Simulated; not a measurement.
Runs of the program on MgZnO2. It takes space group P3m1 (No. 156, trigonal). The conventional cell has a = 3.306 Å, b = 3.306 Å, c = 5.209 Å, α = 90.00°, β = 90.00°, γ = 120.00°. Around Zn (site symmetry 3m) lie 4 O at 2.01 Å. Mg (site symmetry 3m) is surrounded by 4 O at 1.99 to 2.01 Å. Around O (site symmetry 3m) lie 3 Mg at 1.99 Å and 1 Zn at 2.01 Å. Around O (site symmetry 3m) lie 3 Zn at 2.01 Å and 1 Mg at 2.01 Å. The cell comes from a database or a generator and needn't be the stable form of this composition.

```csv
task,level,potentials or basis,k mesh,cutoff (eV),smearing,basis error allowed,mesh quality,gap on the mesh (eV),pressure (GPa),largest force (eV/Å)
band structure,PBEsol,"all-electron LAPW, scalar-relativistic",9 × 9 × 5,381,fermi-dirac 0.05 eV,0.002 eV/atom,not flagged,1.63,(a),0.17
band structure,PBE,"all-electron LAPW, scalar-relativistic",9 × 9 × 5,381,fermi-dirac 0.05 eV,0.002 eV/atom,not flagged,1.73,-0.7,0.03
single point,PBE,"all-electron LAPW, scalar-relativistic",5 × 5 × 3,381,fermi-dirac 0.03 eV,0.002 eV/atom,coarse,1.73,-0.7,0.03
dielectric tensor,PBE,all-electron PAW datasets made for the crystal,9 × 9 × 5,490,fixed,-,not flagged,1.73,-,-
band structure,r2SCAN,"all-electron LAPW, scalar-relativistic",9 × 9 × 5,381,fermi-dirac 0.05 eV,0.002 eV/atom,not flagged,(b),-5.4,0.12
```

Alike in all rows: no spin polarisation; cell as given.

Estimate the missing entries.

(a) -5.1; (b) 2.22.

Caveats: some runs use coarse meshes.

The runs don't all hold the same shells in valence.

Run times: 5 timed runs behind this (inputs of 4 atoms) needed 12 s to 6.8 min of wall time each (median 48 s), on 2 threads of Intel Xeon at 2.7 GHz. For example: PBE single point, 12 s; PBEsol band structure, 47 s; PBE band structure, 48 s; r2SCAN band structure, 52 s. Each time covers all that its run computed. The hosts were shared, so the times are rough. The program was a development build.
